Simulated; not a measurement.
# AlP: restoring forces

AlP is deformed so: atom 2 (P) moved by (0.057, 0.057, 0.000) Å. What stress and forces result, by LAPW, PAW and all-electron datasets made for the crystal?

The COD entry's cell or inner coordinates are ideal or old and differ from later refinements, so a difference from it is no clean test against experiment.

Method: DFT PBE, scalar-relativistic.

### Step 1. The starting structure

It takes space group F-43m (No. 216, cubic). Conventional cell: a = 5.451 Å, b = 5.451 Å, c = 5.451 Å, α = 90.00°, β = 90.00°, γ = 90.00°. Al (site symmetry -43m) has 4 P at 2.36 Å in its first shell of neighbours. Around P (site symmetry -43m) lie 4 Al at 2.36 Å.

As a file:

```xyz
2
Lattice="0.0000 2.7255 2.7255 2.7255 0.0000 2.7255 2.7255 2.7255 0.0000" Properties=species:S:1:pos:R:3 pbc="T T T"
Al    0.0000    0.0000    0.0000
P     4.0882    4.0882    4.0882
```

Atoms are numbered in the order of the input: Al1, P2.

### Step 2. After the deformation

Space group F-43m before, Cm after.

### Step 3. LAPW, all electrons

Contents of input.yaml:

```yaml
crystal:
  lattice:
    - [0.0, 2.7255, 2.7255]
    - [2.7255, 0.0, 2.7255]
    - [2.7255, 2.7255, 0.0]
  atoms:
    - { symbol: Al, position: [0.0, 0.0, 0.0] }
    - { symbol: P, position: [0.75, 0.75, 0.7707554577] }
kpoints:
  mp_grid: { grid: [12, 12, 12] }
scf:
  occupations: { method: fermi_dirac, width: 0.03 }
hamiltonian:
  xc: pbe
  pseudopotentials: { kind: all_electron, lapw: { basis_error: 0.0005 } }
output:
  forces: true
  stress: true
  eigenvalues: true
```

On the command line:

```
$ dft run input.yaml --threads 1 --pin off --max-ram 2048MiB --backend cpu --events-out ev --progress --plain --runs-dir out
```

Log:

```text
LAPW: plane waves up to 8.263 Å⁻¹, error target 5.0e-4 eV per atom; small_component_spin mean_spin; Al in spheres of 1.175 Å, 11 of its electrons in bands, Dirac shells []; P in spheres of 1.120 Å, 13 of its electrons in bands, Dirac shells []
Engine: dft
Pseudopotentials: kind: all_electron
Pseudopotential: Al, LAPW, valence charge 11, Koelling and Harmon's equation, gaussian nucleus
Pseudopotential: P, LAPW, valence charge 13, Koelling and Harmon's equation, gaussian nucleus
Functional definition: PBE
  parameter kappa = 0.804
  parameter beta = 0.06672455060314922
  exchange = pbe_x(kappa = kappa, mu = beta*pi^2/3)
  correlation = pbe_c(beta = beta)
Crystal: 2 atoms, lattice volume = 40.492 Å³
Basis set: ecut = 260.1116821493997 eV, 387 PW (Γ), exchange–correlation at level 2
Bands: 16, of which v1, the nominal top of the filled ones, is band 12 counted from 1 (11 counted from 0)
Symmetry: 2 space group operations
Space group: Cm (ITA 8), of the structure as read, at distance tolerance 3.4e-5 Å
k-points: 476 of 1728 (time reversal used)
Non-local potential: Al, projectors of the file, none
Non-local potential: P, projectors of the file, none
Initial density: superposition of atomic densities (chi_scale 0.1, normalization cell, long waves kept (reshape's long-wave potential 0.00 eV rms))
Initial wavefunctions: plane waves of lowest kinetic energy (no species holds an atomic orbital)
Functional: x = pbe(κ = 0.804, μ = 0.2195149727645171), c = pbe(β = 0.06672455060314922)
iter 1 solved again at ethr=5.22e-3 eV; its pass at ethr=1.00e-1 eV (dr2=1.25e0 eV) is discarded
SCF iter   1: F=—  HF=-15918.065208 eV  |F-HF|=—  |Δ(HF+E_count)|=         —  Δρ=4.57e-2  dr2=1.25e0  ethr=5.22e-3  ⟨swp⟩=2.0  Hψ=54729  notcnv=0
preconditioner: auto → none  [insulator: Δε(μ)=1.982 eV  Ē_g=10.286 eV  σ=0.030 eV  W_gap=1.00  n_scr=14 (ndim 8)  ℏωp=16.5 eV  f_vac=0.000  D(μ)=0.00/eV (n_scr^D=0)  ε∞_Penn≈3.6]
iter 2 solved again at ethr=3.26e-4 eV; its pass at ethr=5.22e-3 eV (dr2=7.81e-2 eV) is discarded
SCF iter   2: F=—  HF=-15917.729413 eV  |F-HF|=—  |Δ(HF+E_count)|=   3.36e-1  Δρ=1.60e-2  dr2=7.78e-2  ethr=3.26e-4  ⟨swp⟩=2.0  Hψ=39153  notcnv=0
SCF iter   3: F=—  HF=-15917.721130 eV  |F-HF|=—  |Δ(HF+E_count)|=         —  Δρ=6.36e-3  dr2=1.34e-2  ethr=3.24e-4  ⟨swp⟩=2.0  Hψ=21420  notcnv=0
the basis was enlarged: its passes take 534.4 KiB over the memory plan, 1 of 1 planned eigensolver slots
SCF iter   4: F=—  HF=-15917.721512 eV  |F-HF|=—  |Δ(HF+E_count)|=   3.82e-4  Δρ=4.73e-4  dr2=5.44e-5  ethr=5.58e-5  ⟨swp⟩=2.0  Hψ=21420  notcnv=0
SCF iter   5: F=—  HF=-15917.721572 eV  |F-HF|=—  |Δ(HF+E_count)|=   5.94e-5  Δρ=8.85e-5  dr2=1.81e-6  ethr=2.27e-7  ⟨swp⟩=3.0  Hψ=21405  notcnv=0
SCF iter   6: F=-15917.721574 eV  HF=-15917.721574 eV  |F-HF|=1.27e-7  |Δ(HF+E_count)|=   2.38e-6  Δρ=1.65e-5  dr2=7.84e-8  ethr=7.54e-9  ⟨swp⟩=3.0  Hψ=21190  notcnv=0
SCF 1 converged in 6 iterations: F = -15917.721574 eV  dr2 = 7.84e-8
SCF converged after 6 iterations
Free energy (F): -15917.721574 eV
Harris-Foulkes:  -15917.721574 eV  (|F-HF|=1.27e-7)
Internal energy: -15917.721574 eV  (E = F + TS)
E sigma→0 (E₀):  -15917.721574 eV
Fermi energy:    7.213362 eV
--- Per-component energies (eV) ---
  E_band       = -1508.812687
  E_kinetic    = 15966.510135
  E_xc         = -1139.343731
  E_electrostatic = -30744.887978  (all electrons and nuclei)
  E_smearing   = -0.000000  (= −TS)
  E_closure    = 0.000000  (closes the sum)
  E_atoms      = -15907.407187  (free atoms, spherical and without spin; not in F)
  Σ components = -15917.721574   (vs F -15917.721574, Δ=0.00e0)
  Basis errors (estimates in eV, not in F): energy 2.3e-4 per atom: plane waves 2.2e-4 (1.3e-4 summed), levels above the bands 5.7e-93, relativity 9.7e-9, radial functions 1.5e-5, core shells 9.9e-13; eigenvalues (radial functions only) 6.5e-7; not estimated: angular momenta, meshes, grids; target (lapw.basis_error) 5.0e-4; muffin-tin radii Al 1.175 Å, P 1.120 Å
--- Forces (eV/Å), atoms counted from 1 ---
  atom   1  Al     0.58930752     0.58930752     0.10246938
  atom   2  P     -0.58928633    -0.58928633    -0.10245984
  max |Σ_I F_I| component: 2.12e-5 eV/Å
--- Stress (GPa, compression-positive) ---
        2.849735       0.274191       2.006515
        0.274191       2.849735       2.006515
        2.006515       2.006515       3.033234
  P = ⅓ Tr σ = 2.9109 GPa (29.109 kbar)
--- Band table (eV; the first three rows and the last of 476) ---
  k-point 0: bands = ["-160.4511", "-110.9195", "-110.9185", "-110.9173", "-96.0858", "-57.5564", "-57.5482", "-57.5402", "-5.1988", "6.1112", "6.3414", "6.5533", "9.6760", "10.8400", "10.8909", "10.9990"]
  k-point 1: bands = ["-160.4511", "-110.9195", "-110.9185", "-110.9173", "-96.0858", "-57.5564", "-57.5482", "-57.5402", "-5.1223", "5.8573", "6.0840", "6.2754", "10.0051", "11.0058", "11.0206", "11.1410"]
  k-point 2: bands = ["-160.4511", "-110.9195", "-110.9185", "-110.9173", "-96.0858", "-57.5565", "-57.5482", "-57.5402", "-4.8989", "4.6105", "5.9035", "6.1127", "9.9408", "11.2329", "11.3931", "12.0681"]
  k-point 475: bands = ["-160.4511", "-110.9196", "-110.9185", "-110.9173", "-96.0858", "-57.5565", "-57.5482", "-57.5405", "-3.4601", "0.6279", "5.5339", "5.7312", "9.2172", "11.1265", "11.3584", "14.6493"]
```

Wall time 82 s (1 thread of Arm Neoverse V2, shared host); peak memory 0.79 GiB.

In short: pressure 2.91 GPa; gap on the k mesh 1.34 eV; largest force 0.840 eV/Å.

### Step 4. PAW on the default files

input.yaml: that of step 3 with these lines changed.

```diff
@@ -14,3 +14,3 @@
   xc: pbe
-  pseudopotentials: { kind: all_electron, lapw: { basis_error: 0.0005 } }
+  pseudopotentials: { kind: paw }
 output:
@@ -19 +19,2 @@
   eigenvalues: true
+  efg: { contact_densities: true }
```

On the command line:

```
$ dft run input.yaml --threads 1 --pin off --max-ram 2048MiB --backend cpu --events-out ev --progress --plain --runs-dir out
```

Log (excerpt; [...] marks lines left out):

```text
[...]
Pseudopotentials: kind: paw
Pseudopotential: Al, paw, valence charge 3, recommended cutoff 420 eV (normal)
Pseudopotential: P, paw, valence charge 5, recommended cutoff 420 eV (normal)
[... 1 set-up line as earlier in the session ...]
[...]
Crystal: 2 atoms, lattice volume = 40.492 Å³
Basis set: ecut = 420 eV, 749 PW (Γ), exchange–correlation on 54×54×54 points (8 copies of the dense FFT grid, shifted against one another)
Bands: 8, of which v1, the nominal top of the filled ones, is band 4 counted from 1 (3 counted from 0)
[... 2 set-up lines as earlier in the session ...]
k-points: 476 of 1728 (time reversal used)
[...]
SCF iter   1: F=—  HF=-1294.400399 eV  |F-HF|=—  |Δ(HF+E_count)|=         —  Δρ=1.25e-3  dr2=1.03e-3  ethr=1.77e-3  ⟨swp⟩=6.3  Hψ=36474  notcnv=0
[...]
E sigma→0 (E₀):  -1294.400277 eV
Fermi energy:    5.966280 eV
[...]
--- Forces (eV/Å), atoms counted from 1 ---
  atom   1  Al     0.58999782     0.58999782     0.10270785
  atom   2  P     -0.58999522    -0.58999522    -0.10270703
[...]
--- Stress (GPa, compression-positive) ---
        2.904567       0.274919       2.013023
        0.274919       2.904567       2.013023
        2.013014       2.013014       3.088691
  P = ⅓ Tr σ = 2.9659 GPa (29.659 kbar)
--- PAW observables at the nuclei: V_zz in 10²¹ V/m², potentials from the cell's mean, atoms counted from 1 ---
  atom   1  Al V_zz =    -1.040037   η = 0.9184   by run symmetry: allowed
            electrostatic potential = -1227.058451 V   contact ρ = 10084.191423 e/Å³
  atom   2  P  V_zz =    -0.113265   η = 0.1223   by run symmetry: allowed
            electrostatic potential = -1493.488441 V   contact ρ = 16017.189390 e/Å³
--- Band table (eV; the first three rows and the last of 476) ---
  k-point 0: bands = ["-6.4405", "4.8640", "5.0941", "5.3058", "8.4348", "9.5965", "9.6471", "9.7548"]
[...]
```

Wall time 14 s (1 thread of Arm Neoverse V2, shared host); peak memory 0.51 GiB.

This run gives: pressure 2.97 GPa; gap on the k mesh 1.34 eV; largest force 0.841 eV/Å; Vzz Al1 -1.04 (η = 0.92), P2 -0.11 (η = 0.12) (10²¹ V/m²).

### Step 5. All-electron PAW on datasets made for the crystal

input.yaml: that of step 4 with these lines changed.

```diff
@@ -14,3 +14,3 @@
   xc: pbe
-  pseudopotentials: { kind: paw }
+  pseudopotentials: { kind: all_electron, datasets: crystal }
 output:
```

On the command line:

```
$ dft run input.yaml --threads 1 --pin off --max-ram 2048MiB --backend cpu --events-out ev --progress --plain --runs-dir out
```

Log (excerpt; [...] marks lines left out):

```text
[...]
[... 1 set-up line as earlier in the session ...]
Pseudopotential: Al, paw, valence charge 11, recommended cutoff 200 eV (normal), Koelling and Harmon's equation, gaussian nucleus
Pseudopotential: P, paw, valence charge 5, recommended cutoff 200 eV (normal), Koelling and Harmon's equation, gaussian nucleus
[... 1 set-up line as earlier in the session ...]
[...]
Crystal: 2 atoms, lattice volume = 40.492 Å³
Basis set: ecut = 200 eV, 259 PW (Γ), exchange–correlation on 40×40×40 points (8 copies of the dense FFT grid, shifted against one another)
Bands: 8, of which v1, the nominal top of the filled ones, is band 4 counted from 1 (3 counted from 0)
[... 2 set-up lines as earlier in the session ...]
k-points: 476 of 1728 (time reversal used)
[...]
--- Forces (eV/Å), atoms counted from 1 ---
  atom   1  Al     0.58936391     0.58936391     0.10252020
  atom   2  P     -0.58935140    -0.58935140    -0.10252069
[...]
--- Stress (GPa, compression-positive) ---
        2.846441       0.274400       2.006795
        0.274400       2.846441       2.006795
        2.006795       2.006795       3.029960
  P = ⅓ Tr σ = 2.9076 GPa (29.076 kbar)
  It holds what live shells' own plane waves past their cutoff add
--- PAW observables at the nuclei: V_zz in 10²¹ V/m², potentials from the cell's mean, atoms counted from 1 ---
  atom   1  Al V_zz =    -1.021363   η = 0.9245   by run symmetry: allowed
            electrostatic potential = -1226.910673 V   contact ρ = 10090.327271 e/Å³
  atom   2  P  V_zz =    -0.116194   η = 0.1530   by run symmetry: allowed
            electrostatic potential = -1493.210222 V   contact ρ = 16030.143553 e/Å³
--- Band table (eV; the first three rows and the last of 476) ---
  k-point 0: bands = ["-5.1987", "6.1113", "6.3415", "6.5534", "9.6763", "10.8401"]
[...]
```

It took 24 s on 1 thread of Arm Neoverse V2, shared host; peak memory 0.71 GiB.

Read from it: pressure 2.91 GPa; gap on the k mesh 1.34 eV; largest force 0.840 eV/Å; Vzz Al1 -1.02 (η = 0.92), P2 -0.12 (η = 0.15) (10²¹ V/m²).

### Step 6. Side by side

Stress (GPa, compression positive):

```tsv
method	xx	yy	zz	yz	xz	xy
LAPW	2.85	2.85	3.03	2.01	2.01	0.27
PAW	2.90	2.90	3.09	2.01	2.01	0.27
crystal datasets	2.85	2.85	3.03	2.01	2.01	0.27
```

Forces (eV/Å):

```tsv
atom	LAPW x	LAPW y	LAPW z	PAW x	PAW y	PAW z	crystal datasets x	crystal datasets y	crystal datasets z
Al1	0.589	0.589	0.102	0.590	0.590	0.103	0.589	0.589	0.103
P2	-0.589	-0.589	-0.102	-0.590	-0.590	-0.103	-0.589	-0.589	-0.103
```

| method | pressure (GPa) | gap on the k mesh (eV) | largest force (eV/Å) | Vzz Al1 (10²¹ V/m²) | Vzz P2 (10²¹ V/m²) | SCF cycles, by the record's count | time |
| --- | --- | --- | --- | --- | --- | --- | --- |
| LAPW | 2.91 | 1.34 | 0.840 | – | – | 6 | 82 s |
| PAW | 2.97 | 1.34 | 0.841 | -1.04 | -0.11 | 6 | 14 s |
| crystal datasets | 2.91 | 1.34 | 0.840 | -1.02 | -0.12 | 8 | 24 s |

### Step 7. Outcome

```
                                 quantity                                           value
                                 pressure  LAPW 2.91, PAW 2.97, crystal datasets 2.91 GPa
largest shear or deviatoric stress (LAPW)                                        2.01 GPa
               force on P2 along the move                                     -0.833 eV/Å
```

What this shows: P2 feels a force against its move, a stiffness of 10.42 eV/Å² with all periodic images moving together. No run of the undeformed cell stands beside it, so pressure and stress hold what the given cell had before the change, as far as its symmetry allows. PAW: stress within 0.06 GPa of LAPW, forces within 1 meV/Å. Crystal datasets: stress within 0.01 GPa of LAPW, forces within 1 meV/Å.
